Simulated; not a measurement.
**ScF3: the gap against volume**

ScF3, Pm-3m, a = 4.031 Å. The structure is a COD entry; whether it is the stable form wasn't checked. The program: r2SCAN, PAW, 500 eV, Γ-centred 6×6×6 mesh on 4 atoms, Gaussian smearing 0.02 eV; no spin polarisation. Shape and atoms are relaxed at each volume; x = ln(V/V0) with V0 = 16.372 Å³/atom. The gap is read at the mesh points alone.

| x | gap y (eV) |
| --- | --- |
| -0.1278 | 7.680 |
| -0.0943 | 7.501 |
| -0.0619 | 7.325 |
| -0.0305 | 7.151 |
| 0.0000 | 6.981 |
| 0.0296 | 6.814 |
| 0.0583 | 6.650 |
| 0.0953 | ? |

**Question.** Fit a straight line to the other rows, give the volume deformation potential of the gap and its pressure coefficient, and predict the missing gap. B0 = 98.4 GPa.

**Answer.** Means x = -0.03237, y = 7.1574; Σ(Δx)² = 0.02693, ΣΔxΔy = -0.1491; the slope is their ratio. y = 6.9782 − 5.5375 x. The slope is the deformation potential a = dE_g/d ln V = -5.54 eV, and dE_g/dP = −a/B0 = 56.3 meV/GPa. At x = 0.0953 the fit asked for gives 6.450 eV. The run gave 6.436 eV, so the fit is 0.014 eV too high, 1.1 % of the span of the series, against an rms of 0.004 eV on the fitted rows. The row lies outside the fitted range. With a term in x² added, a fit to the same known rows predicts 6.436 eV, so most of the miss is curvature that the known rows already hold.

Semilocal functionals give gaps under the measured ones; changes of the gap mostly carry over better.

Wall times with 4 atoms in the input, where recorded: r2SCAN fixed-volume relaxation (7 runs), 21 to 27 s each; r2SCAN cell relaxation, 45 s. They ran on one thread of Arm Neoverse V1. Launch command: `dft run input.yaml --threads 1 --pin off --max-ram 2560MiB --backend cpu --events-out ev --progress --plain --runs-dir out`. The times give a sense of scale, and aren't a controlled comparison. The hosts were shared, and the program was a development build.
